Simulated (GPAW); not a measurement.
Runs of GPAW 26.7.0 on Ca. It takes space group Im-3m (No. 229, cubic). The conventional cell has a = 4.480 Å, b = 4.480 Å, c = 4.480 Å, α = 90.00°, β = 90.00°, γ = 90.00°. Ca (site symmetry m-3m) is surrounded by 8 Ca at 3.88 Å. This isn't the form of Ca at room conditions, which is fcc.

| task | level | potentials or basis | cell | smearing | maxiter | fermi k mesh | eigensolver | optimizer | fmax | other keys | gap on the mesh (eV) | pressure (GPa) | relaxed volume (Å³/atom) |
| --- | --- | --- | --- | --- | --- | --- | --- | --- | --- | --- | --- | --- | --- |
| Fermi surface | WC | PAW data sets generated in the run's folder for this functional, pw | as given | marzari-vanderbilt 0.025 eV | 75 | 12 × 12 × 12 | - | - | - | several, not listed | none | (a) | - |
| Fermi surface | revPBE | the program's PAW data sets (release 1.2.1) made for this functional, pw | as given | fermi-dirac 0.05 eV | 150 | 12 × 12 × 12 | - | - | - | - | none | -0.3 | - |
| relaxation of cell and atoms | BLYP | PAW data sets generated in the run's folder for this functional, pw | relaxed | fermi-dirac 0.05 eV | 150 | - | davidson | BFGS | 0.02 eV/Å | - | none | 0.0 | 42.27 |
| relaxation of cell and atoms | PBEsol | PAW data sets generated in the run's folder for this functional, pw | relaxed to 10 GPa | fermi-dirac 0.05 eV | 150 | - | - | BFGS | 0.02 eV/Å | - | none | 9.9 | - |
| relaxation of cell and atoms | PBEsol | PAW data sets generated in the run's folder for this functional, pw | relaxed to 30 GPa | fermi-dirac 0.05 eV | 150 | - | - | BFGS | 0.02 eV/Å | - | none | 30.0 | - |
| relaxation of cell and atoms | PBEsol | PAW data sets generated in the run's folder for this functional, pw | relaxed to 5 GPa | fermi-dirac 0.05 eV | 150 | - | - | BFGS | 0.02 eV/Å | - | none | 4.9 | - |
| relaxation of cell and atoms | BLYP+D3(BJ) | PAW data sets generated in the run's folder for this functional, pw | relaxed | fermi-dirac 0.05 eV | 150 | - | davidson | BFGS | 0.02 eV/Å | - | none | -0.1 | 37.18 |
| relaxation of cell and atoms | PBEsol | PAW data sets generated in the run's folder for this functional, pw | relaxed to 20 GPa | fermi-dirac 0.05 eV | 150 | - | - | BFGS | 0.02 eV/Å | - | none | 19.9 | - |

Alike in all rows: no spin polarisation; k mesh 8 × 8 × 8; cutoff (eV) 600.

Task: Estimate the missing entries.

Result: (a) -1.5.

Caveats: the real-space grid changes only in steps as the cell moves (some runs); the volume moved by over 15 % at a fixed basis, so the end points are rough (some runs); the cell was measured hot, at 740 K (some runs); this smearing can pin the Fermi level at a band edge (some runs); pairwise dispersion overbinds metals, which lowers pressure and volume (some runs).

A gap of «none» marks a metal or a gap under the smearing width.

Runs at the PBE level aren't shown here.

Time and hardware: 8 timed runs behind this needed 22 to 42 s of wall time each (median 34 s), on one thread of Arm Neoverse V1 or Intel Xeon at 2.8 GHz (Skylake/Cascade Lake). Among them: BLYP cell relaxation, 33 s; PBEsol cell relaxation (4 runs), 33 to 36 s each; BLYP+D3(BJ) cell relaxation, 42 s. This isn't a like-for-like benchmark. The hosts were shared, so the times are rough.
